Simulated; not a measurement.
Input and command of a calculation (plane waves; scalar-relativistic PAW potentials unless the input names others):

```yaml
crystal:
  lattice:
    - [-3.11258458, 0.0, 0.0]
    - [-1.55629229, -2.69557732, 0.0]
    - [-3.50165765, -2.02168299, 22.51807125]
  atoms:
    - { symbol: Bi, position: [0.2437484411, 0.2437484411, 0.5638909674] }
    - { symbol: Bi, position: [0.8270817744, -0.1729182256, 0.2305576341] }
    - { symbol: Bi, position: [-0.3395848922, -0.3395848922, 0.8972243008] }
    - { symbol: Bi, position: [0.0895598922, 0.0895598922, 0.7694756992] }
    - { symbol: Bi, position: [0.6728932256, -0.3271067744, 0.4361423659] }
    - { symbol: Bi, position: [0.2562265589, 0.2562265589, 0.1028090326] }
    - { symbol: Te, position: [0.5416541667, 0.5416541667, 0.1666833333] }
    - { symbol: Te, position: [-0.6250125, -0.6250125, 0.83335] }
    - { symbol: Te, position: [-0.0416791667, -0.0416791667, 0.5000166667] }
    - { symbol: Te, position: [0.3796291763, 0.3796291763, 0.3827166538] }
    - { symbol: Te, position: [0.9629625096, 0.9629625096, 0.0493833205] }
    - { symbol: Te, position: [-0.203704157, -0.203704157, 0.7160499872] }
    - { symbol: Te, position: [-0.046320843, -0.046320843, 0.9506500128] }
    - { symbol: Te, position: [0.5370124904, -0.4629875096, 0.6173166795] }
    - { symbol: Te, position: [0.1203458237, 0.1203458237, 0.2839833462] }
basis:
  ecutwfc: 420
kpoints:
  mp_grid: { grid: [9, 9, 1] }
hamiltonian:
  xc: pbe
scf:
  occupations: { method: gaussian, width: 0.05 }
  max_iter: 75
output:
  forces: true
  eigenvalues: true
  stress: true
```

```bash
dft run input.yaml --threads 2 --pin off --max-ram 5120MiB --backend cpu --events-out ev --progress --plain --runs-dir out
```

Abridged log:
```
Pseudopotentials: kind: paw
Pseudopotential: Bi, paw, valence charge 15, recommended cutoff 420 eV (normal)
Pseudopotential: Te, paw, valence charge 16, recommended cutoff 420 eV (normal)
Functional definition: PBE
Crystal: 15 atoms, lattice volume = 188.931 Å³
Basis set: ecut = 420 eV, 3675 PW (Γ), exchange–correlation on 48×48×320 points (8 copies of the dense FFT grid, shifted against one another)
Bands: 141, of which v1, the nominal top of the filled ones, is band 117 counted from 1 (116 counted from 0)
Symmetry: 4 space group operations
Space group: C2/m (ITA 12), of the structure as read, at distance tolerance 5.7e-5 Å
k-points: 25 of 81
Initial density: superposition of atomic densities (neutral atoms: chi_scale 0, normalization atom), corrected by the library's trained network
Initial wavefunctions: pseudopotential atomic-orbital guess
Functional: x = pbe(κ = 0.804, μ = 0.21951497), c = pbe(β = 0.06672455)
SCF iter   1: F=—  HF=-136987.447949 eV  |F-HF|=—  |Δ(HF+E_count)|=         —  Δρ=2.17e-2  dr2=1.49e0  ethr=1.77e-3  ⟨swp⟩=7.1  Hψ=16261  notcnv=0  defer=231
SCF iter   2: F=—  HF=-136987.360230 eV  |F-HF|=—  |Δ(HF+E_count)|=   8.77e-2  Δρ=1.32e-2  dr2=5.30e-1  ethr=6.35e-4  ⟨swp⟩=2.0  Hψ=4238  notcnv=0  defer=411
SCF iter   3: F=—  HF=-136987.301813 eV  |F-HF|=—  |Δ(HF+E_count)|=   5.84e-2  Δρ=1.84e-3  dr2=2.70e-2  ethr=2.26e-4  ⟨swp⟩=2.4  Hψ=4411  notcnv=0  defer=415
SCF iter   4: F=—  HF=-136987.301012 eV  |F-HF|=—  |Δ(HF+E_count)|=   8.00e-4  Δρ=5.09e-4  dr2=1.47e-3  ethr=1.15e-5  ⟨swp⟩=2.0  Hψ=3407  notcnv=0  defer=415
SCF iter   5: F=—  HF=-136987.300753 eV  |F-HF|=—  |Δ(HF+E_count)|=   2.59e-4  Δρ=1.62e-4  dr2=1.05e-4  ethr=6.28e-7  ⟨swp⟩=2.1  Hψ=4249  notcnv=0  defer=415
SCF iter   6: F=—  HF=-136987.300760 eV  |F-HF|=—  |Δ(HF+E_count)|=   7.23e-6  Δρ=4.22e-5  dr2=2.31e-5  ethr=4.47e-8  ⟨swp⟩=2.1  Hψ=4301  notcnv=0  defer=415
SCF iter   7: F=—  HF=-136987.300711 eV  |F-HF|=—  |Δ(HF+E_count)|=   4.96e-5  Δρ=1.06e-5  dr2=5.28e-7  ethr=9.88e-9  ⟨swp⟩=1.0  Hψ=3396  notcnv=0  defer=415
SCF iter   8: F=-136987.300711 eV  HF=-136987.300711 eV  |F-HF|=6.20e-8  |Δ(HF+E_count)|=   5.98e-8  Δρ=4.20e-6  dr2=7.69e-8  ethr=4.27e-11  ⟨swp⟩=14.4  Hψ=21261  notcnv=0
SCF 1 converged in 8 iterations: F = -136987.300711 eV  dr2 = 7.69e-8
SCF converged after 8 iterations
Free energy (F): -136987.300711 eV
Harris-Foulkes:  -136987.300711 eV  (|F-HF|=6.20e-8)
Internal energy: -136987.289358 eV  (E = F + TS)
E sigma→0 (E₀):  -136987.295034 eV
Entropy (-TS):   -0.011353 eV (-0.757 meV/atom)
Fermi energy:    33.800179 eV
--- Forces (eV/Å), atoms counted from 1 ---
  atom   1  Bi     0.00070904     0.00040937    -8.24642594
  atom   2  Bi     0.08947454     0.05165815    -8.34886671
  atom   3  Bi     0.01850229     0.01068230    -8.79093428
  atom   4  Bi    -0.08947454    -0.05165815     8.34886671
  atom   5  Bi    -0.00070904    -0.00040937     8.24642594
  atom   6  Bi    -0.01850229    -0.01068230     8.79093428
  atom   7  Te    -0.04308042    -0.02487249     0.26759985
  atom   8  Te     0.04308042     0.02487249    -0.26759985
  atom   9  Te     0.00000000     0.00000000     0.00000000
  atom  10  Te     0.03813037     0.02201458   -31.91181899
  atom  11  Te    -2.47087859    -1.42656242   -23.64161553
  atom  12  Te     0.02258046     0.01303683   -31.90908808
  atom  13  Te     2.47087859     1.42656242    23.64161553
  atom  14  Te    -0.03813037    -0.02201458    31.91181899
  atom  15  Te    -0.02258046    -0.01303683    31.90908808
--- Stress (GPa, compression-positive) ---
      488.442779       1.597492      -3.284709
        1.597492     486.598154      -1.896428
       -3.284709      -1.896428     505.864420
  P = ⅓ Tr σ = 493.6351 GPa (4936.351 kbar)
```

The run was meant for a cell not far from equilibrium. What is wrong with this input?

The fault is a lattice far too small (lattice vectors times 0.700). Setting it back cures it. The run converged all the same, with an energy at zero smearing 14.3 eV/atom above the reference's, pressure 493.64 GPa, largest force 31.912 eV/Å, no gap on the mesh, so convergence alone doesn't show that an input is right. A reference run of the cell with lattice vectors -4.4465 0.0000 0.0000; -2.2233 -3.8508 0.0000; -5.0024 -2.8881 32.1687 Å and the atoms in their places converged with pressure 0.33 GPa, largest force 0.466 eV/Å, gap on the mesh 0.23 eV.

Time: 8.7 s on 2 threads of AMD EPYC 9R45 96-Core Processor (Zen 5), on a shared host, peak memory 0.98 GiB.